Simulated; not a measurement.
## Energy landscape near a NaSbSe₂ structure

Method: DFT PBE, scalar-relativistic, plane waves, PAW.

Plane waves to 420 eV, a k mesh through Γ of 12×12×12 on the computed 4-atom cell and Gaussian smearing (0.05 eV); no spin polarisation.

Reference cell:

```
CELL_PARAMETERS angstrom
2.05831 1.18837 7.01051
-2.05831 1.18837 7.01051
0.00000 -2.37673 7.01051
ATOMIC_POSITIONS crystal
Na 0.00000 0.00000 0.00000
Sb 0.50000 0.50000 0.50000
Se 0.75501 0.75501 0.75501
Se 0.24499 0.24499 0.24499
```

Each variant moves atoms of this cell by the vectors given, if any (Å), and then applies a symmetric strain (tensor components, Cartesian axes). The reference cell isn't relaxed at this level. Energies are per atom at zero smearing, counted from the lowest variant. Pressure is positive in compression.

1. strain (xx yy zz yz xz xy, %) -5.05 -5.05 3.95 0.00 0.00 0.00; moves: Na1 (0.000, 0.000, 0.045); Sb2 (0.000, 0.000, -0.030); Se3 (0.000, 0.000, -0.025); Se4 (0.000, 0.000, 0.010)
2. strain (xx yy zz yz xz xy, %) 1.05 1.05 -0.45 0.00 0.00 0.00; moves: Se3 (0.000, 0.000, -0.042); Se4 (0.000, 0.000, 0.042)
3. strain (xx yy zz yz xz xy, %) 1.68 1.68 -1.32 0.00 0.00 0.00; moves: Se3 (0.000, 0.000, 0.212); Se4 (0.000, 0.000, -0.212)

```
variant  ΔE (meV/atom) P (GPa) largest force (eV/Å) gap on mesh (eV) space group
      1           50.8     4.89                  0.39              0.89          R3m
      2            0.0    -0.19                  0.28              0.68         R-3m
      3           72.8     3.86                  1.44              0.14         R-3m
```

Spin-orbit coupling is left out, which matters for the bands of heavy elements.

Cost: 3 timed runs behind this (PBE single point; inputs of 4 atoms) needed 65 s to 1.7 min of wall time each, on one thread (processor not recorded). The program was a development build.
